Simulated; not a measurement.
# Point defect: Cd on an In site in InP

These are results of DFT PBE, scalar-relativistic, plane waves, PAW, not measurements. Settings: 420 eV cutoff, 2×2×2 k-mesh, shifted by half a step, Gaussian smearing of 0.02 eV, collinear spin in charge 0 alone.

Host crystal, relaxed:

```cif
data_structure
_symmetry_space_group_name_H-M 'P 1'
_symmetry_Int_Tables_number 1
_cell_length_a 4.2142
_cell_length_b 4.2142
_cell_length_c 4.2142
_cell_angle_alpha 60.000
_cell_angle_beta 60.000
_cell_angle_gamma 60.000
_cell_volume 52.92
loop_
_atom_site_label
_atom_site_type_symbol
_atom_site_fract_x
_atom_site_fract_y
_atom_site_fract_z
_atom_site_occupancy
In1 In 0.00000 0.00000 0.00000 1
P1 P 0.25000 0.25000 0.25000 1
```

Supercell of 32 atoms, rows in host cell vectors: 3 -1 -1; -1 3 -1; -1 -1 3. Atoms relax at the host's cell, keeping the symmetry that the supercell leaves at the site. The cell is small, so energies carry finite-size errors of tenths of an eV. The host's Kohn–Sham gap is 0.44 eV. Atoms are taken from and returned to the elements' standard states. Charged cells are corrected for image charges with the computed static dielectric tensor (mean 15.1) and aligned with the host's potential at far atoms (alignment terms reach 0.03 eV; the program doubts the alignment in some charges, where it is up to 0.03 eV). No band-filling term is added, and the Fermi level counts from the host's valence band top.

Defect: Cd on an In site set at (0.000, 0.000, 0.000) of the host cell. Before relaxation its nearest neighbours are 4 P at 2.58 Å.

| charge | E_f at the valence band top (eV) | over the neutral state (eV) | moment (μB) | largest move (Å) | atoms near the site |
| --- | --- | --- | --- | --- | --- |
| +1 | 1.68 | 0.47 | 0.00 | 0.01 | 4 P at 2.59 Å |
| 0 | 1.21 | 0.00 | 0.99 | 0.01 | 4 P at 2.59 Å |
| -1 | 1.05 | -0.15 | 0.00 | 0.03 | 4 P at 2.58 Å |

Among the charges computed the stable one is -1 at the valence band top and stays so across the gap. In charge +1, 0 the extra carrier would gain by moving to a band edge of the host, so it isn't bound in the gap. In charge +1, 0 the cell has partly filled bands: a level of the defect may be part filled, the carrier may sit in the host's bands, or levels may cross between the k points, so transitions that involve it are doubtful.

Cost: 7 of the runs behind this took 5.6 s to 2.2 min of wall time each (median 31 s), on 1 to 4 threads of Arm Neoverse V1 or Arm Neoverse V2 (where recorded). Of these: PBE single point, 11 s on 4 threads; PBE relaxation (3 runs), 48 s to 2.2 min each on 4 threads. Launch command of the longest: `dft run input.yaml --threads 4 --pin off --max-ram 6144MiB --backend cpu --events-out ev --progress --plain --runs-dir out`. The times give a sense of scale, and aren't a controlled comparison. Some machines were shared, so the times are rough. The program was a development build.
